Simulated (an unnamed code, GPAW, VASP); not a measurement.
# MgRh: 3 runs at one level of theory

```
Rh Mg
1.0
     3.09920    0.00000    0.00000
     0.00000    3.09920    0.00000
     0.00000    0.00000    3.09920
Rh Mg
1 1
Cartesian
  1.5496 1.5496 1.5496
  0.0000 0.0000 0.0000
```

Alike in all runs: task single point; functional LDA; k mesh 9 × 9 × 9; occupations gaussian, width 0.05 eV; no spin polarisation; no spin-orbit coupling. LDA stands for any of its common fits. Pressure is positive in compression and, in plane waves, holds the error of the finite cutoff.

| program and potentials | plane-wave cutoff (eV) | notes | pressure (GPa) |
| --- | --- | --- | --- |
| unnamed code, all-electron LAPW, scalar-relativistic | - | - | -6.39 |
| VASP, LDA PAW files Mg_pv, Rh_pv, 520 eV | 520 | 11.5 valence electrons an atom on average | -6.12 |
| GPAW, the program's PAW data sets (release 1.2.1) made for this functional | 800 | 12.5 valence electrons an atom on average | -5.63 |

The pressure spans -6.39 (unnamed code, all-electron LAPW, scalar-relativistic) to -5.63 GPa (GPAW, the program's PAW data sets (release 1.2.1) made for this functional), with all-electron results at -6.39.

The functional is the same throughout but for its coding, so the spread measures potentials, basis and numerics; runs on potential files found faulty are left out.

How long it took:

|  | unnamed code | VASP | GPAW |
| --- | --- | --- | --- |
| wall time | 5.6 s | - | - |
| run on | 1 thread | 1 core | 1 thread |
| processor | Arm Neoverse V1 | Intel Xeon Platinum 8488C (Sapphire Rapids) | Arm Neoverse V1 |
| launch command | `dft run input.yaml --threads 1 --pin off --max-ram 3072MiB --backend cpu --events-out ev --progress --plain --runs-dir out` | `mpirun -np 1 vasp_std > vasp.out` | `OMP_NUM_THREADS=1 python run.py` |

Each run was timed once on a shared host, so it is rough. A run may also have computed things that aren't shown. The unnamed code was a development build.
